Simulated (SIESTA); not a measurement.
The system is ZrPbO3.

```
CELL_PARAMETERS angstrom
4.20893 0.00000 0.00000
0.00000 4.20893 0.00000
0.00000 0.00000 4.20893
ATOMIC_POSITIONS crystal
Pb 0.50000 0.50000 0.50000
Zr 0.00000 0.00000 0.00000
O 0.00000 0.50000 0.00000
O 0.00000 0.00000 0.50000
O 0.50000 0.00000 0.00000
```

The cell is a database's computed one.

Base run:

```yaml
Program: SIESTA 5.4.2
Functional: LDA
Potentials_or_basis: PseudoDojo 0.4 standard (LDA files)
Basis: DZP (energy shift 0.003 Ry; two zetas on semicore shells)
Grid_cutoff: 800 Ry
Energy_shift: 0.003 Ry
k_mesh: 6 × 6 × 6
Occupations: fermi-dirac, width 0.05 eV
Spin: no spin polarisation
```

Its results: band gap on the k mesh 2.15 eV, indirect (least direct gap 2.30 eV); pressure -8.6 GPa.

Q: The run is repeated on the same cell with these changes: functional from LDA to PBEsol; potentials or basis from PseudoDojo 0.4 standard (LDA files) to PseudoDojo 0.4 standard (PBEsol files). What comes out?

A: Band gap on the k mesh 2.17 eV, indirect (least direct gap 2.30 eV); pressure -5.0 GPa.

Caveats: spin-orbit coupling is left out, which as a rule narrows the gap of such compounds by several tenths of an eV; the basis of atomic orbitals isn't converged, which shifts pressures, moduli and gaps.

Not every run made on this cell is shown here.

Wall time of the runs with 5 atoms in the input: PBEsol band structure, 96 s on one thread of Intel Xeon 6975P-C (Granite Rapids); LDA band structure, 1.8 min on one thread of Arm Neoverse V2. Launch command: `siesta < ZrPbO3.fdf > ZrPbO3.out 2>&1`. The times give a sense of scale, and aren't a controlled comparison. The hosts were shared, so the times are rough.
